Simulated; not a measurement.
# GeS2: band structure with r2SCAN

GeS2:

```xyz
6
Lattice="3.4873 0.0000 0.0000 0.0000 3.4873 0.0000 0.0000 0.0000 11.3804" Properties=species:S:1:pos:R:3 pbc="T T T"
Ge    1.7437    1.7437    0.0000
Ge    0.0000    0.0000    5.6902
S     1.7437    0.0000    1.4050
S     1.7437    0.0000    7.0952
S     0.0000    1.7437    4.2852
S     0.0000    1.7437    9.9754
```

Measurements of this composition are mostly on another form, of space group No. 14.

- Program: an electronic-structure code
- Task: band structure
- Functional: r2SCAN
- Potentials or basis: built-in PAW
- Cutoff: 500 eV (not typed: the program's choice for these potentials)
- k mesh: 8 × 8 × 3
- Occupations: fermi-dirac, width 0.05 eV
- Spin: no spin polarisation
- Path: [["G", "X", "M", "G", "Z", "R", "A", "Z"], ["X", "R"], ["M", "A"]]
- Points for each segment of the path: 14

The pressure is 0.1 GPa, the band gap on the k mesh is 1.53 eV, indirect (least direct gap 1.78 eV) and the band gap along the path is 1.51 eV, indirect (least direct gap 1.78 eV).

Forces in eV/Å, atoms in the order of the input:
```
Ge   0.000  0.000  0.000
Ge   0.000  0.000  0.000
S    0.000  0.000 -0.002
S    0.000  0.000 -0.002
S    0.000  0.000  0.002
S    0.000  0.000  0.002
```

Stress tensor (GPa, compression positive):
```
0.04 0.00 0.00
0.00 0.04 0.00
0.00 0.00 0.15
```

Levels at the corners of the path, in eV from the valence-band top:
```tsv
point	band 22	band 23	band 24	band 25	band 26	band 27	band 28	band 29	band 30	band 31
Γ	-1.23	-0.58	-0.58	-0.27	-0.27	1.51	2.21	2.42	2.49	6.05
X	-2.73	-1.79	-1.79	-0.02	-0.02	2.03	2.03	4.85	4.85	5.34
M	-3.24	-3.03	-3.03	-1.83	-1.83	2.34	2.34	3.07	3.07	4.26
Γ	-1.23	-0.58	-0.58	-0.27	-0.27	1.51	2.21	2.42	2.49	6.05
Z	-2.07	-0.53	-0.53	-0.32	-0.32	2.06	2.06	2.34	2.34	6.23
R	-2.73	-2.04	-2.04	-0.02	-0.02	2.15	2.15	4.93	4.93	5.35
A	-3.35	-3.01	-3.01	-1.87	-1.87	2.42	2.42	3.59	3.59	3.59
Z	-2.07	-0.53	-0.53	-0.32	-0.32	2.06	2.06	2.34	2.34	6.23
X	-2.73	-1.79	-1.79	-0.02	-0.02	2.03	2.03	4.85	4.85	5.34
R	-2.73	-2.04	-2.04	-0.02	-0.02	2.15	2.15	4.93	4.93	5.35
M	-3.24	-3.03	-3.03	-1.83	-1.83	2.34	2.34	3.07	3.07	4.26
A	-3.35	-3.01	-3.01	-1.87	-1.87	2.42	2.42	3.59	3.59	3.59
```

Wall time 50 s on 2 threads of Intel(R) Xeon(R) Processor @ 2.70GHz, on a shared host, peak memory 0.87 GiB.

Caveat: the PAW data sets come from PBE, with cores solved anew for the run's functional, which leaves a small shift of forces and pressure.
